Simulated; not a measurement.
# Co2As: one candidate structure, part 2 of 2

Aim: relax Co2As from this start, structure listed in a database for this formula (P-62m, No. 189), and see where it ends.

DFT PBE, scalar-relativistic, plane waves, PAW.

## (4) Variant: mixing.algorithm msr1, mixing.beta 0.2

input.yaml

```yaml
crystal:
  lattice:
    - [5.9799457993, 0.0, 0.0]
    - [-2.9899728997, 5.1787849755, 0.0]
    - [0.0, 0.0, 3.522266341]
  atoms:
    - { symbol: Co, position: [0.7437428774, 0.7437428774, 0.0], spin: 0.28 }
    - { symbol: Co, position: [0.2562571226, 0.0, 0.0], spin: 0.28 }
    - { symbol: Co, position: [0.0, 0.2562571226, 0.0], spin: 0.28 }
    - { symbol: Co, position: [0.401244822, 0.401244822, 0.5], spin: 1.01 }
    - { symbol: Co, position: [0.598755178, 0.0, 0.5], spin: 1.01 }
    - { symbol: Co, position: [0.0, 0.598755178, 0.5], spin: 1.01 }
    - { symbol: As, position: [0.6666666667, 0.3333333333, 0.0] }
    - { symbol: As, position: [0.3333333333, 0.6666666667, 0.0] }
    - { symbol: As, position: [0.0, 0.0, 0.5] }
basis:
  ecutwfc: 420
kpoints:
  mp_grid: { grid: [6, 6, 10] }
hamiltonian:
  xc: pbe
scf:
  occupations: { method: gaussian, width: 0.1 }
  mixing: { algorithm: msr1, beta: 0.2 }
output:
  forces: true
  eigenvalues: true
  stress: true
magnetization:
  spin_polarized: true
```

Run with:

```console
$ dft run input.yaml --threads 4 --pin off --max-ram 10240MiB --backend cpu --events-out ev --progress --plain --runs-dir out
```

The log of the run:

```text
Warning: RAYON_NUM_THREADS=4 ignored (pool sized by the plan → 4); use --threads N
Engine: dft, aarch64-unknown-linux-gnu
Pseudopotentials: kind: paw
Pseudopotential: Co, paw, valence charge 17, recommended cutoff 420 eV (normal), Co.paw
Pseudopotential: As, paw, valence charge 15, recommended cutoff 420 eV (normal), As.paw
Functional definition: PBE
  parameter kappa = 0.804
  parameter beta = 0.06672455060314922
  exchange = pbe_x(kappa = kappa, mu = beta*pi^2/3)
  correlation = pbe_c(beta = beta)
Crystal: 9 atoms, lattice volume = 109.081 Å³
Basis set: ecut = 420 eV, 2099 PW (Γ), exchange–correlation on 80×80×48 points (8 copies of the dense FFT grid, shifted against one another)
Bands: 91, of which v1, the nominal top of the filled ones, is band 74 counted from 1 (73 counted from 0)
Symmetry: 12 space group operations
Space group: P-62m (ITA 189), of the structure as read, at distance tolerance 4.8e-5 Å
Magnetic group: BNS 189.221 (UNI 1451), of the structure as read, at distance tolerance 4.8e-5 Å
k-points: 42 of 360 (time reversal used)
Non-local potential: Co, projectors of the file, l = 0: 3, l = 1: 2, l = 2: 3, l = 3: 1
Non-local potential: As, projectors of the file, l = 0: 2, l = 1: 2, l = 2: 3, l = 3: 1
PAW form: soft (Blöchl's): semilocal exchange-correlation on the pseudo side does not see the compensation charge
PAW one-centre angular grid: Co, 590 points (default); XC on 64 Gauss nodes
PAW one-centre angular grid: As, 590 points (default); XC on 64 Gauss nodes
Initial density: superposition of atomic densities (chi_scale 0.1, normalization cell)
Starting moments: Σ|m| = 3.87 μB on 6 of 9 sites
Initial wavefunctions: pseudopotential atomic-orbital guess
Functional: x = pbe(κ = 0.804, μ = 0.2195149727645171), c = pbe(β = 0.06672455060314922)
iter 1 solved again at ethr=1.06e-3 eV; its pass at ethr=3.10e-3 eV (dr2=1.56e0 eV) is discarded
SCF iter   1: F=—  HF=-45316.255270 eV  |F-HF|=—  |Δ(HF+E_count)|=         —  Δρ=3.61e-2 (↑2.98e-2 ↓3.61e-2)  dr2=1.59e0  dr2_m=3.24e-1  M=3.692 μB ∫|m|=4.048 μB  β_m=0.20  ethr=1.06e-3  ⟨swp⟩=1.9  Hψ=32653  notcnv=0
Mixer restart at iter 1: flushing history
preconditioner: auto → Kerker (q_TF=auto, 2.867 Å⁻¹)  [metal: Δε(μ)=0.007 eV  Ē_g=7.443 eV  σ=0.100 eV  W_gap=0.04  n_scr=44 (ndim 8)  ℏωp=29.5 eV  f_vac=0.000  D(μ)=14.50/eV (n_scr^D=232)]
spin=Collinear: Kerker preconditioning applied to the charge; magnetization (m = ρ↑ − ρ↓) channel mixes plain (no charge-response kernel on spin).
SCF iter   2: F=—  HF=-45317.589428 eV  |F-HF|=—  |Δ(HF+E_count)|=    1.33e0  Δρ=2.28e-2 (↑1.97e-2 ↓2.28e-2)  dr2=7.25e-1  dr2_m=2.05e-1  M=3.640 μB ∫|m|=4.018 μB  β_m=0.33  ethr=1.06e-3  ⟨swp⟩=2.0  Hψ=8953  notcnv=0
SCF iter   3: F=—  HF=-45321.223544 eV  |F-HF|=—  |Δ(HF+E_count)|=    3.63e0  Δρ=1.66e-2 (↑1.66e-2 ↓1.66e-2)  dr2=1.05e0  dr2_m=6.03e-2  M=3.546 μB ∫|m|=3.943 μB  β_m=0.53  ethr=4.93e-4  ⟨swp⟩=2.0  Hψ=8957  notcnv=0
SCF iter   4: F=—  HF=-45325.571186 eV  |F-HF|=—  |Δ(HF+E_count)|=    4.35e0  Δρ=1.43e-2 (↑1.31e-2 ↓1.43e-2)  dr2=9.93e-1  dr2_m=2.98e-3  M=3.397 μB ∫|m|=3.798 μB  β_m=0.71  ethr=4.93e-4  ⟨swp⟩=2.4  Hψ=11988  notcnv=0  defer=271
SCF iter   5: F=—  HF=-45326.280249 eV  |F-HF|=—  |Δ(HF+E_count)|=   7.09e-1  Δρ=1.46e-2 (↑8.43e-3 ↓1.46e-2)  dr2=3.36e-1  dr2_m=1.12e-2  M=3.307 μB ∫|m|=3.690 μB  β_m=0.58  ethr=4.93e-4  ⟨swp⟩=2.9  Hψ=12106  notcnv=0  defer=784
SCF iter   6: F=—  HF=-45326.250519 eV  |F-HF|=—  |Δ(HF+E_count)|=   2.97e-2  Δρ=7.74e-3 (↑5.35e-3 ↓7.74e-3)  dr2=7.71e-2  dr2_m=5.88e-3  M=3.313 μB ∫|m|=3.696 μB  β_m=0.79  ethr=2.29e-4  ⟨swp⟩=2.0  Hψ=10695  notcnv=0  defer=788
SCF iter   7: F=—  HF=-45326.277132 eV  |F-HF|=—  |Δ(HF+E_count)|=   2.66e-2  Δρ=1.98e-3 (↑1.58e-3 ↓1.98e-3)  dr2=4.80e-3  dr2_m=1.76e-3  M=3.339 μB ∫|m|=3.733 μB  β_m=0.90  ethr=5.25e-5  ⟨swp⟩=2.0  Hψ=14584  notcnv=0  defer=788
SCF iter   8: F=—  HF=-45326.278823 eV  |F-HF|=—  |Δ(HF+E_count)|=   1.69e-3  Δρ=1.38e-3 (↑1.38e-3 ↓9.60e-4)  dr2=3.43e-3  dr2_m=1.11e-4  M=3.341 μB ∫|m|=3.735 μB  β_m=0.95  ethr=3.26e-6  ⟨swp⟩=2.2  Hψ=12512  notcnv=0  defer=788
SCF iter   9: F=—  HF=-45326.279016 eV  |F-HF|=—  |Δ(HF+E_count)|=   1.94e-4  Δρ=4.89e-4 (↑4.89e-4 ↓3.96e-4)  dr2=6.48e-4  dr2_m=9.86e-6  M=3.342 μB ∫|m|=3.737 μB  β_m=0.81  ethr=2.33e-6  ⟨swp⟩=2.0  Hψ=11802  notcnv=0  defer=788
SCF iter  10: F=—  HF=-45326.278957 eV  |F-HF|=—  |Δ(HF+E_count)|=   5.88e-5  Δρ=3.90e-4 (↑2.50e-4 ↓3.90e-4)  dr2=3.05e-4  dr2_m=6.51e-6  M=3.343 μB ∫|m|=3.739 μB  β_m=0.73  ethr=4.41e-7  ⟨swp⟩=2.0  Hψ=11956  notcnv=0  defer=788
SCF iter  11: F=—  HF=-45326.278918 eV  |F-HF|=—  |Δ(HF+E_count)|=   3.92e-5  Δρ=6.37e-5 (↑4.00e-5 ↓6.37e-5)  dr2=3.08e-6  dr2_m=1.79e-6  M=3.343 μB ∫|m|=3.739 μB  β_m=0.83  ethr=2.07e-7  ⟨swp⟩=2.0  Hψ=9639  notcnv=0  defer=788
SCF iter  12: F=—  HF=-45326.278920 eV  |F-HF|=—  |Δ(HF+E_count)|=   1.73e-6  Δρ=1.11e-4 (↑5.62e-5 ↓1.11e-4)  dr2=1.93e-5  dr2_m=8.36e-7  M=3.343 μB ∫|m|=3.740 μB  β_m=0.83  ethr=2.10e-9  ⟨swp⟩=2.0  Hψ=13957  notcnv=0  defer=788
SCF iter  13: F=—  HF=-45326.278921 eV  |F-HF|=—  |Δ(HF+E_count)|=   7.95e-7  Δρ=2.21e-5 (↑1.07e-5 ↓2.21e-5)  dr2=6.46e-7  dr2_m=1.23e-7  M=3.344 μB ∫|m|=3.740 μB  β_m=0.91  ethr=2.10e-9  ⟨swp⟩=2.0  Hψ=13827  notcnv=0  defer=788
SCF iter  14: F=—  HF=-45326.278921 eV  |F-HF|=—  |Δ(HF+E_count)|=   6.35e-8  Δρ=2.24e-5 (↑3.86e-6 ↓2.24e-5)  dr2=4.33e-7  dr2_m=1.15e-7  M=3.344 μB ∫|m|=3.740 μB  β_m=0.83  ethr=4.39e-10  ⟨swp⟩=2.2  Hψ=11527  notcnv=0  defer=788
SCF iter  15: F=—  HF=-45326.278921 eV  |F-HF|=—  |Δ(HF+E_count)|=   3.66e-8  Δρ=8.37e-6 (↑3.07e-6 ↓8.37e-6)  dr2=3.09e-8  dr2_m=2.80e-8  M=3.344 μB ∫|m|=3.740 μB  β_m=0.91  ethr=2.95e-10  ⟨swp⟩=2.1  Hψ=9710  notcnv=0  defer=788
SCF iter  16: F=-45326.278921 eV  HF=-45326.278921 eV  |F-HF|=3.89e-8  |Δ(HF+E_count)|=   4.56e-9  Δρ=3.32e-6 (↑2.81e-6 ↓3.32e-6)  dr2=3.61e-8  dr2_m=2.81e-10  M=3.344 μB ∫|m|=3.740 μB  ethr=2.10e-11  ⟨swp⟩=7.2  Hψ=31496  notcnv=0
SCF 1 converged in 16 iterations: F = -45326.278921 eV  dr2 = 3.61e-8
SCF converged after 16 iterations
Magnetization: 3.3436 μB (75.1718 up, 71.8282 down)
Absolute magnetization: 3.7434 μB (∫|ρ↑−ρ↓|, with the PAW one-centre terms)
Spin contamination: 0.0946 ħ² per cell (⟨S²⟩ above its minimum at these occupations)
Per-site moments (μB) at R_I (Å): [(0.2608508215271993, 0.9319658860439275), (0.26085082152719935, 0.9319658860439273), (0.26085082152719974, 0.9319658860439273), (0.8981196174645455, 0.9897616937265171), (0.8981196174645454, 0.9897616937265171), (0.8981196174645454, 0.9897616937265171), (-0.009986516595962974, 0.9319658860439273), (-0.009986516595963123, 0.9319658860439273), (-0.008907614763775783, 0.9629777960708602)]
Free energy (F): -45326.278921 eV
Harris-Foulkes:  -45326.278921 eV  (|F-HF|=3.89e-8)
Internal energy: -45326.218075 eV  (E = F + TS)
E sigma→0 (E₀):  -45326.248498 eV
Entropy (-TS):   -0.060845 eV (-6.761 meV/atom)
Fermi energy:    18.103840 eV
--- Per-component energies (eV) ---
  E_band       = -1886.308394
  E_kinetic    = 3043.460964
  E_local      = -21593.661521  (includes V_loc(G=0)·N_el)
  E_nonlocal   = 756.705356
  E_hartree    = 9832.405914
  E_xc         = -1192.065652
  E_vxc        = -1470.386410  (∫ρ·V_xc dr)
  E_paw        = -14626.663397  (= ΣΔE_a)
  E_vpaw       = -2287.234154  (= ΣTr[D̂ρ^β])
  E_aug_tail   = 0.000578  (compensation charges beyond the density's cutoff)
  E_ewald      = -21546.400317
  E_smearing   = -0.060845  (= −TS)
  E_closure    = 0.000000  (closes the sum)
  Σ components = -45326.278921   (vs F -45326.278921, Δ=0.00e0)
--- Forces (eV/Å), atoms counted from 1 ---
  atom   1  Co    -0.00027038    -0.00046831     0.00000000
  atom   2  Co     0.00054075     0.00000000    -0.00000000
  atom   3  Co    -0.00027038     0.00046831    -0.00000000
  atom   4  Co    -0.00314598    -0.00544899     0.00000000
  atom   5  Co     0.00629196     0.00000000     0.00000000
  atom   6  Co    -0.00314598     0.00544899    -0.00000000
  atom   7  As     0.00000000    -0.00000000     0.00000000
  atom   8  As     0.00000000     0.00000000     0.00000000
  atom   9  As    -0.00000000    -0.00000000    -0.00000000
  max |Σ_I F_I| component: 4.63e-17 eV/Å
--- Stress (GPa, compression-positive) ---
        0.018870      -0.000000       0.000000
       -0.000000       0.018870       0.000000
        0.000000       0.000000       0.028278
  P = ⅓ Tr σ = 0.0220 GPa (0.220 kbar)
--- Band table (eV; the first three rows and the last of 84) ---
  k-point 0 ↑: bands = ["-77.0932", "-77.0921", "-77.0921", "-76.8187", "-76.8124", "-76.8124", "-40.4564", "-40.4432", "-40.4432", "-40.3909", "-40.3906", "-40.3906", "-40.3903", "-40.3850", "-40.3850", "-40.2552", "-40.2100", "-40.2100", "-40.1529", "-40.1529", "-40.1381", "-40.0500", "-40.0468", "-40.0468", "-18.1142", "-18.1142", "-18.1133", "-18.1133", "-18.1085", "-18.0628", "-18.0591", "-18.0448", "-18.0448", "-18.0438", "-18.0438", "-18.0223", "-18.0223", "-18.0188", "-18.0188", "3.8087", "5.8119", "6.3123", "11.5585", "11.5585", "11.8624", "11.8624", "13.3455", "13.9503", "14.1737", "14.1737", "14.4214", "15.4447", "15.4447", "15.5141", "15.5141", "15.5826", "15.6217", "15.6217", "15.6973", "15.9727", "15.9727", "16.5016", "16.5016", "16.5251", "16.5251", "16.5912", "16.7618", "17.2223", "17.2223", "17.2484", "17.2911", "17.4200", "17.4200", "17.4251", "17.5324", "17.5324", "17.7553", "21.1523", "21.4956", "21.4956", "21.5145", "21.5609", "23.4391", "23.7594", "25.1775", "25.1776", "25.7023", "26.4152", "26.4152", "26.6948", "26.6948"]
  k-point 1 ↑: bands = ["-77.0932", "-77.0921", "-77.0921", "-76.8186", "-76.8124", "-76.8124", "-40.4562", "-40.4433", "-40.4433", "-40.3916", "-40.3905", "-40.3905", "-40.3891", "-40.3859", "-40.3859", "-40.2555", "-40.2095", "-40.2095", "-40.1530", "-40.1530", "-40.1383", "-40.0507", "-40.0467", "-40.0467", "-18.1142", "-18.1142", "-18.1134", "-18.1134", "-18.1078", "-18.0622", "-18.0586", "-18.0450", "-18.0450", "-18.0439", "-18.0439", "-18.0223", "-18.0223", "-18.0188", "-18.0188", "3.9073", "5.8548", "6.3560", "11.6503", "11.6503", "11.9467", "11.9467", "13.1705", "13.8715", "13.9814", "14.1389", "14.1389", "15.2957", "15.2957", "15.4045", "15.4045", "15.5439", "15.7363", "15.7363", "15.7706", "16.0691", "16.0691", "16.5283", "16.5283", "16.5309", "16.5786", "16.5786", "16.7043", "17.2123", "17.2123", "17.2479", "17.3587", "17.4224", "17.4224", "17.4229", "17.5388", "17.5388", "17.7889", "20.4023", "20.7593", "21.3981", "21.3981", "22.2128", "24.2201", "24.7493", "24.7493", "24.9211", "25.1647", "25.1647", "26.1368", "26.1475", "26.1475"]
  k-point 2 ↑: bands = ["-77.0932", "-77.0921", "-77.0921", "-76.8187", "-76.8124", "-76.8124", "-40.4555", "-40.4434", "-40.4434", "-40.3920", "-40.3905", "-40.3905", "-40.3882", "-40.3882", "-40.3874", "-40.2564", "-40.2083", "-40.2083", "-40.1533", "-40.1533", "-40.1388", "-40.0526", "-40.0464", "-40.0464", "-18.1142", "-18.1142", "-18.1138", "-18.1138", "-18.1061", "-18.0606", "-18.0570", "-18.0455", "-18.0455", "-18.0442", "-18.0442", "-18.0222", "-18.0222", "-18.0188", "-18.0188", "4.1939", "5.9608", "6.4757", "11.9089", "11.9089", "12.1835", "12.1835", "12.6621", "13.0531", "13.6462", "14.0354", "14.0354", "15.1682", "15.1682", "15.2008", "15.2008", "15.4544", "15.8961", "15.8961", "15.9221", "16.0296", "16.0296", "16.4018", "16.5578", "16.6627", "16.6627", "16.7318", "16.7318", "17.1806", "17.1806", "17.2183", "17.3562", "17.4381", "17.4381", "17.5636", "17.5636", "17.5868", "17.9016", "19.6470", "19.7418", "21.0250", "21.0250", "23.0288", "23.1023", "23.1023", "24.6833", "24.6833", "25.9020", "26.1839", "26.1839", "26.9973", "27.3915"]
  k-point 41 ↓: bands = ["-76.5064", "-76.5002", "-76.5002", "-76.0439", "-76.0439", "-76.0435", "-39.9594", "-39.9143", "-39.9143", "-39.8817", "-39.8817", "-39.8680", "-39.7227", "-39.7110", "-39.7110", "-39.4157", "-39.4149", "-39.4149", "-39.4053", "-39.4053", "-39.4026", "-39.3232", "-39.3232", "-39.3182", "-18.1175", "-18.1175", "-18.1161", "-18.1161", "-18.1025", "-18.0600", "-18.0600", "-18.0504", "-18.0492", "-18.0492", "-18.0479", "-18.0232", "-18.0200", "-18.0200", "-18.0170", "5.8757", "6.1996", "6.1996", "10.4270", "11.3395", "11.3395", "13.1239", "13.2653", "13.2653", "13.6462", "13.6462", "14.3915", "15.4436", "15.7218", "15.7218", "15.8242", "15.8242", "15.8402", "15.9339", "16.4674", "16.4674", "16.7788", "16.7788", "16.8863", "17.1593", "17.1593", "17.3440", "17.3571", "17.4533", "17.4533", "17.9321", "18.0634", "18.0634", "18.1368", "18.1812", "18.1812", "19.4820", "19.5592", "19.5592", "20.0224", "20.0224", "20.8926", "21.5123", "23.8809", "23.8809", "24.0452", "24.0452", "24.9170", "24.9170", "25.2510", "25.5479", "25.5479"]
```

Run time: 51 s. Hardware: 4 threads of Arm Neoverse V1, shared host; peak memory 0.93 GiB.

```tsv
run	ending	energy change	pressure (GPa)	gap (eV)	abs. moment (μB)	force (eV/Å)	cycles	time
step 3	converged	0	0.0	0.00	3.74	0.01	-	3.2 min
variant	converged	0.0 meV/atom	0.0	0.00	3.74	0.01	16	51 s
```

The changed mixing doesn't alter the result here (within 0.5 meV/atom).

## (5) Results

What follows sums up all 2 parts. Changes of volume or cell count from the first structure of part 1.

Formation energies count from the elements, computed with the same settings in runs not shown here.

```
                          quantity                                                                       value
                              cell  a = 5.980 Å, b = 5.980 Å, c = 3.522 Å, α = 90.00°, β = 90.00°, γ = 120.00°
                       space group                                                             P-62m (No. 189)
                            volume                                                               12.12 Å³/atom
                   gap on the mesh                                                                none (metal)
formation energy from the elements                                                              -0.103 eV/atom
                    largest moment                                                                     0.90 μB
```

The space group stayed P-62m, and from the first guess the volume went from 12.21 to 12.12 Å³/atom. With -0.10 eV/atom it lies under the elements, which doesn't yet make it stable against other compounds of them.
